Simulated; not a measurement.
Runs of the program on LaTe. The structure is cubic, space group Fm-3m (No. 225). Conventional cell: a = 6.436 Å, b = 6.436 Å, c = 6.436 Å, α = 90.00°, β = 90.00°, γ = 90.00°. La (site symmetry m-3m) has 6 Te at 3.22 Å as nearest neighbours. Around Te (site symmetry m-3m) lie 6 La at 3.22 Å.

```csv
task,level,cell,k mesh,cutoff (eV),smearing,basis error allowed,mesh quality,gap on the mesh (eV),pressure (GPa),relaxed volume (Å³/atom)
phonons,LDA,as given,5 × 5 × 5,175,fermi-dirac 0.05 eV,0.001 eV/atom,coarse,none,-,-
relaxation of cell and atoms,PBE+D3(BJ),relaxed,7 × 7 × 7,-,fermi-dirac 0.05 eV,0.001 eV/atom,not flagged,-,0.0,(a)
single point,PBE,as given,7 × 7 × 7,163,gaussian 0.011 eV,0.001 eV/atom,not flagged,none,1.4,-
single point,PBE,as given,4 × 4 × 4,150,fermi-dirac 0.02 eV,0.002 eV/atom,coarse,none,1.4,-
relaxation of cell and atoms,RPBE+D3(BJ),relaxed,7 × 7 × 7,-,fermi-dirac 0.05 eV,0.001 eV/atom,not flagged,-,0.0,26.03
phonons,PBE,as given,5 × 5 × 5,175,fermi-dirac 0.05 eV,0.001 eV/atom,coarse,none,-,-
```

Alike in all rows: potentials or basis all-electron LAPW, scalar-relativistic; no spin polarisation.

**Question.** Fill in the values left out.

**Answer.** (a) 32.86.

Caveats: some runs use coarse meshes; the k mesh is thin for a metal, which can move the energy by tens of meV per atom (some runs); a metal's response needs a denser mesh (some runs); the volume moved by over 15 % (some runs); the volume moved by -22 % from the deposited cell, more than functionals usually miss (some runs).

A k mesh can miss the band edges, and the runs leave out spin-orbit coupling on La, Te.

A gap of «none» marks a metal or a gap under the smearing width.

Wall-clock times: PBE single point (2 runs, 2 atoms), 1.2 to 2.2 s each; LDA phonon run, 8.1 s; PBE+D3(BJ) cell relaxation (2 atoms), 8.1 s; PBE phonon run, 8.4 s; RPBE+D3(BJ) cell relaxation (2 atoms), 13 s. They ran on 2 threads of Intel Xeon Platinum 8488C (Sapphire Rapids). Launch command: `dft run input.yaml --threads 2 --pin off --max-ram 6144MiB --backend cpu --events-out ev --progress --plain --runs-dir out`. This isn't a like-for-like benchmark. The hosts were shared, and the program was a development build.
